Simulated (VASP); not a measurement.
# MgTe (P6_3mc) in VASP: notebook, part 2 of 2

VASP 6.6.1. The steps go on from the part before.

### Step 4. Relaxation of cell and atoms, PBE

The input, INCAR:

```
  PREC = Accurate
  ENCUT = 600
  EDIFF = 1E-7
  ISMEAR = -1
  SIGMA = 0.05
  LREAL = F
  LASPH = T
  NELM = 60
  ALGO = Normal
  ISIF = 3
  LWAVE = F
  LCHARG = F
  GGA = PE
  IBRION = 2
  NSW = 40
  EDIFFG = -0.005
```

The input, KPOINTS:

```
regular mesh
0
Gamma
  7 7 4
```

The input, POSCAR:

```
MgTe
1.0
    4.5200000000      0.0000000000      0.0000000000
   -2.2600000000      3.9144348251      0.0000000000
    0.0000000000      0.0000000000      7.3300000000
Te Mg
2 2
Direct
    0.6666666667      0.3333333333      0.8850000000
    0.3333333333      0.6666666667      0.3850000000
    0.6666666667      0.3333333333      0.5000000000
    0.3333333333      0.6666666667      0.0000000000
```

Potentials or basis: VASP PAW PBE potentials, release 54 (Te, Mg).

Run with:

```bash
$ cat potpaw_PBE.54/Te/POTCAR potpaw_PBE.54/Mg/POTCAR > POTCAR
$ mpirun -np 1 vasp_std > vasp.out
```

Run time: 2.5 min. Hardware: 1 thread of Intel Xeon Platinum 8559C (Emerald Rapids), shared host; peak memory 0.3 GiB.

Results (log left out):

```
Free energy                            : -12.8117 eV
Relaxed volume                         : 34.47 Å³/atom
Relaxed cell                           : a = 4.607 Å, b = 4.607 Å, c = 7.499 Å, α = 90.00°, β = 90.00°, γ = 120.00°
Space group after relaxing (to 0.05 Å) : P6_3mc (No. 186)
Energy gained by relaxing              : 17.8 meV/atom
Ionic steps                            : 10
Pressure after relaxing                : 0.0 GPa
Band gap on the k mesh                 : 2.37 eV, direct
```

Forces in eV/Å, atoms in the order of the input:
```
Te   0.000  0.000  0.002
Te   0.000  0.000  0.002
Mg   0.000  0.000 -0.002
Mg   0.000  0.000 -0.002
```

The path:
```
step  energy change (eV)  largest force (eV/Å)  pressure (GPa)  volume (Å³)
   1              0.0000                0.2351            2.40       129.69
   2             -0.0666                0.0600           -0.29       139.03
   3             -0.0675                0.0761           -0.04       137.98
   4             -0.0675                0.0734           -0.08       138.15
   5             -0.0686                0.0514           -0.05       138.04
   6             -0.0699                0.0178            0.04       137.70
   7             -0.0706                0.0133            0.04       137.72
   8             -0.0712                0.0012            0.02       137.78
   9             -0.0713                0.0042            0.02       137.77
  10             -0.0713                0.0022            0.00       137.86
```

Final structure:
```cif
data_structure
_symmetry_space_group_name_H-M 'P 1'
_symmetry_Int_Tables_number 1
_cell_length_a 4.6072
_cell_length_b 4.6072
_cell_length_c 7.4994
_cell_angle_alpha 90.000
_cell_angle_beta 90.000
_cell_angle_gamma 120.000
_cell_volume 137.86
loop_
_atom_site_label
_atom_site_type_symbol
_atom_site_fract_x
_atom_site_fract_y
_atom_site_fract_z
_atom_site_occupancy
Te1 Te 0.66667 0.33333 0.88065 1
Te2 Te 0.33333 0.66667 0.38065 1
Mg1 Mg 0.66667 0.33333 0.50435 1
Mg2 Mg 0.33333 0.66667 0.00435 1
```

Levels at points of the mesh, in eV from the valence-band top:
```tsv
k point	band 5	band 6	band 7	band 8	band 9	band 10	band 11	band 12
(0.00, 0.00, 0.00)	-0.47	-0.01	-0.01	0.00	2.37	2.93	5.25	5.25
(0.00, 0.00, 0.50)	-0.25	-0.25	-0.25	-0.25	3.38	3.38	5.51	5.51
```

Caveat: spin-orbit coupling is left out, which moves the levels of the heavy elements. Zero-point motion and thermal expansion aren't in these numbers.

### Step 5. Relaxation of cell and atoms, PBE

The input, INCAR:

```
PREC     = Accurate       # precision mode
ENCUT    = 580            # plane-wave cutoff, eV
EDIFF    = 1E-7           # SCF threshold, eV
ISMEAR   = -1             # smearing method
SIGMA    = 0.05           # smearing width, eV
LREAL    = False          # projectors in reciprocal space
LASPH    = True           # aspherical terms in the spheres
NELM     = 80             # most SCF steps
ALGO     = Fast           # electronic algorithm
ISIF     = 3              # what is computed and relaxed
LWAVE    = False          # write WAVECAR
LCHARG   = False          # write CHGCAR
GGA      = PE             # functional
IBRION   = 2              # ionic algorithm
NSW      = 40             # ionic steps
EDIFFG   = -0.02          # ionic threshold
```

The input, KPOINTS:

```
Automatic mesh
0
Gamma
  7 7 4
```

POSCAR is that of step 4.

Potentials or basis: VASP PAW PBE potentials, release 54 (Te, Mg).

Run with:

```bash
$ cat potpaw_PBE.54/Te/POTCAR potpaw_PBE.54/Mg/POTCAR > POTCAR
$ mpirun -np 1 vasp_std > vasp.out
```

OUTCAR:

```text
PREC = Accurate
   ENCUT = 580
   EDIFF = 1E-7
   ISMEAR = -1
   LREAL = False
   LASPH = True
   NELM = 80
   ISIF = 3
   GGA = PE
   IBRION = 2
   NSW = 40
   EDIFFG = -0.02

 ion  position               nearest neighbor table
   1  0.667  0.333  0.885-   4 2.74   4 2.74   4 2.74   3 2.82
   2  0.333  0.667  0.385-   3 2.74   3 2.74   3 2.74   4 2.82
   3  0.667  0.333  0.500-   2 2.74   2 2.74   2 2.74   1 2.82
   4  0.333  0.667  0.000-   1 2.74   1 2.74   1 2.74   2 2.82

  LATTYP: Found a hexagonal cell.
 ALAT       =     4.5200000000
 C/A-ratio  =     1.6216814159

  Lattice vectors:

 A1 = (   4.5200000000,   0.0000000000,   0.0000000000)
 A2 = (  -2.2600000000,   3.9144348251,   0.0000000000)
 A3 = (   0.0000000000,   0.0000000000,   7.3300000000)

Analysis of symmetry for initial positions (statically):
=====================================================================
 Subroutine PRICEL returns:
 Original cell was already a primitive cell.

 Routine SETGRP: Setting up the symmetry group for a
 hexagonal supercell.

 Subroutine GETGRP returns: Found 12 space group operations
 (whereof  6 operations were pure point group operations)
 out of a pool of 24 trial point group operations.

The static configuration has the point symmetry C_3v.
 The point group associated with its full space group is C_6v.

Analysis of symmetry for dynamics (positions and initial velocities):
=====================================================================
 Subroutine PRICEL returns:
 Original cell was already a primitive cell.

 Routine SETGRP: Setting up the symmetry group for a
 hexagonal supercell.

 Subroutine GETGRP returns: Found 12 space group operations
 (whereof  6 operations were pure point group operations)
 out of a pool of 24 trial point group operations.

The dynamic configuration has the point symmetry C_3v.
 The point group associated with its full space group is C_6v.

 Subroutine INISYM returns: Found 12 space group operations
 (whereof  6 operations are pure point group operations),
[... 113 lines left out ...]
   EFERMI =   0.00;   METHOD = LEGACY
   ISMEAR =    -1;   SIGMA  =   0.05  broadening in eV -4-tet -1-fermi 0-gaus
   EFERMI_NEDOS =   21; number of points for ismear=-14 and -15
   IALGO  =     68    algorithm
   IMIX   =      4    mixing-type and parameters
     AMIX     =   0.40;   BMIX     =  1.00
     AMIX_MAG =   1.60;   BMIX_MAG =  1.00
  volume/ion in A,a.u.               =      32.42       218.80
  Fermi-wavevector in a.u.,A,eV,Ry     =   0.814975  1.540080  9.036777  0.664184
  Thomas-Fermi vector in A             =   1.924979
   LORBIT       =      0    0 simple, 1 ext, 2 COOP (PROOUT), +10 PAW based schemes
   GGA     = PE    functional components
   LHFCALC =     F    Hartree Fock is set to
   AEXX    =    0.0000 exact exchange contribution
   IVDW    =     0    specifies the selected vdW correction
   LEPSILON=     F    determine dielectric tensor
   LRPA    =     F    only Hartree local field effects (RPA)
 conjugate gradient relaxation of ions
 non-spin polarized calculation
 RMM-DIIS sequential band-by-band and
  energy-cutoff  :      580.00
  volume of cell :      129.69
 maximum number of plane-waves:      4144
 NGX is ok and might be reduce to    36
   NGX = 17   NGY = 17   NGZ = 29

--------------------------------------- Ionic step        1  -------------------------------------------

 number of electron      16.0000000 magnetization

 Free energy of the ion-electron system (eV)
  ---------------------------------------------------
  ext. energy  EPLUGINS =         0.00000000
  ---------------------------------------------------
  free energy    TOTEN  =       -12.74028232 eV

  energy without entropy =      -12.74028232  energy(sigma->0) =      -12.74028232

------------------------ aborting loop because EDIFF is reached ----------------------------------------

  FORCE on cell =-STRESS in cart. coord.  units (eV):
  Direction    XX          YY          ZZ          XY          YZ          ZX
  --------------------------------------------------------------------------------------
  -------------------------------------------------------------------------------------
  Total        2.3261663      2.3261663      1.2092450      0.0000000      0.0000000      0.0000000
  in kB       28.7368965     28.7368965     14.9387212      0.0000000      0.0000000      0.0000000
  external PRESSURE =      24.1375047 kB  Pullay stress =       0.0000000 kB
[... 253 lines left out ...]
--------------------------------------- Ionic step        8  -------------------------------------------

 number of electron      15.9999999 magnetization

 Free energy of the ion-electron system (eV)
  ---------------------------------------------------
  ext. energy  EPLUGINS =         0.00000000
  ---------------------------------------------------
  free energy    TOTEN  =       -12.81161593 eV

  energy without entropy =      -12.81161593  energy(sigma->0) =      -12.81161593

 E-fermi :   2.7823     XC(G=0):  -7.7604

 val. band max:        1.7522879370   @ k =   0.0000   0.0000   0.0000
 cond. band min:       4.1217671722   @ k =   0.0000   0.0000   0.0000
 fundamental gap:      2.3694792351
 Fermi energy:         2.7822816078

 k-point     1 :       0.0000    0.0000    0.0000
  band No.  band energies     occupation
      1      -8.3853      2.00000
      2      -7.8140      2.00000
      3      -1.4077      2.00000
      4       1.2808      2.00000
      5       1.2808      2.00000
      6       1.7490      2.00000
      7       1.7490      2.00000
      8       1.7523      2.00000
      9       4.1218      0.00000
     10       4.6862      0.00000
     11       7.0070      0.00000
     12       7.0070      0.00000
[... 374 lines left out ...]
  FREE ENERGIE OF THE ION-ELECTRON SYSTEM (eV)
  ---------------------------------------------------
  free  energy   TOTEN  =       -12.8116159263 eV

  energy  without entropy=      -12.8116159262  energy(sigma->0) =      -12.81161593

 reached required accuracy - stopping structural energy minimisation
```

OSZICAR:

```text
N       E                     dE             d eps       ncg     rms          rms(c)
DAV:   1     0.623416933694E+02    0.62342E+02   -0.56776E+03   576   0.111E+03
DAV:   2    -0.830815779372E+01   -0.70650E+02   -0.66388E+02   868   0.143E+02
DAV:   3    -0.130192472441E+02   -0.47111E+01   -0.46933E+01   732   0.413E+01
[... 86 lines left out ...]
RMM:   5    -0.128116157009E+02   -0.84860E-05   -0.52324E-05   576   0.551E-02    0.473E-03
RMM:   6    -0.128116153149E+02    0.38598E-06   -0.16785E-05   576   0.306E-02    0.824E-03
RMM:   7    -0.128116158431E+02   -0.52819E-06   -0.37586E-06   595   0.169E-02    0.853E-03
RMM:   8    -0.128116159703E+02   -0.12720E-06   -0.80944E-07   576   0.834E-03    0.388E-03
RMM:   9    -0.128116159263E+02    0.43952E-07   -0.29136E-07   454   0.445E-03
   8 F= -.12811616E+02 E0= -.12811616E+02  d E =-.150076E-02
```

Wall time 2.1 min (1 thread of Intel Xeon Platinum 8559C (Emerald Rapids), shared host); peak memory 0.29 GiB.

What came out:

* Free energy: -12.8116 eV
* Relaxed volume: 34.44 Å³/atom
* Relaxed cell: a = 4.606 Å, b = 4.606 Å, c = 7.499 Å, α = 90.00°, β = 90.00°, γ = 120.00°
* Space group after relaxing (to 0.05 Å): P6_3mc (No. 186)
* Energy gained by relaxing: 17.8 meV/atom
* Ionic steps: 8
* Pressure after relaxing: 0.0 GPa
* Largest force after relaxing: 0.004 eV/Å
* Band gap on the k mesh: 2.37 eV, direct

Forces on the atoms (eV/Å):
```
Te   0.000  0.000  0.004
Te   0.000  0.000  0.004
Mg   0.000  0.000 -0.004
Mg   0.000  0.000 -0.004
```

The path:
| step | energy change (eV) | largest force (eV/Å) | pressure (GPa) | volume (Å³) |
| --- | --- | --- | --- | --- |
| 1 | 0.0000 | 0.2351 | 2.41 | 129.69 |
| 2 | -0.0666 | 0.0601 | -0.31 | 139.07 |
| 3 | -0.0675 | 0.0769 | -0.03 | 137.97 |
| 4 | -0.0675 | 0.0743 | -0.08 | 138.14 |
| 5 | -0.0686 | 0.0519 | -0.05 | 138.02 |
| 6 | -0.0698 | 0.0164 | 0.04 | 137.68 |
| 7 | -0.0706 | 0.0125 | 0.04 | 137.71 |
| 8 | -0.0713 | 0.0043 | 0.02 | 137.78 |

Final structure:
```
Te Mg
1.0
     4.60606    0.00000    0.00000
    -2.30303    3.98897    0.00000
     0.00000    0.00000    7.49875
Te Mg
2 2
Cartesian
  2.3030 1.3297 6.6034
  0.0000 2.6593 2.8540
  2.3030 1.3297 3.7824
  0.0000 2.6593 0.0330
```

Caveat: spin-orbit coupling is left out, which moves the levels of the heavy elements. Zero-point motion and thermal expansion aren't in these numbers.

### Step 6. For comparison

An earlier run on the cell as given: functional PBE; potentials or basis VASP PAW PBE potentials, release 64 (Te, Mg); cutoff 520 eV; k mesh 7 × 7 × 4; occupations fermi-dirac, width 0.05 eV; no spin polarisation.

* Pressure: 2.4 GPa
* Largest force: 0.235 eV/Å
* Band gap on the k mesh: 2.55 eV, direct

### Step 7. Summary

```tsv
task	level	potentials or basis	cell	cutoff (eV)	gap on the mesh (eV)	pressure (GPa)	relaxed volume (Å³/atom)	largest force (eV/Å)
relaxation of cell and atoms	BLYP+D3(BJ)	VASP PAW PBE potentials, release 64 (Te, Mg)	relaxed	600	2.80	0.0	32.18	-
relaxation of cell and atoms	BLYP+D4	VASP PAW PBE potentials, release 64 (Te, Mg)	relaxed	600	2.66	0.0	33.09	0.01
relaxation of cell and atoms	PBE	VASP PAW PBE potentials, release 54 (Te, Mg)	relaxed	600	2.37	0.0	34.47	-
relaxation of cell and atoms	PBE	VASP PAW PBE potentials, release 54 (Te, Mg)	relaxed	580	2.37	0.0	34.44	-
single point	PBE	VASP PAW PBE potentials, release 64 (Te, Mg)	as given	520	2.55	2.4	-	0.24
```

Alike in all rows: no spin polarisation; k mesh 7 × 7 × 4; smearing fermi-dirac 0.05 eV.

Caveats: spin-orbit coupling is left out, which moves the levels of the heavy elements; the PAW data sets were made with another functional, which shifts forces and pressure a little (some runs).

Total energies depend on the potentials used, so only differences within one code and one set of settings carry meaning.
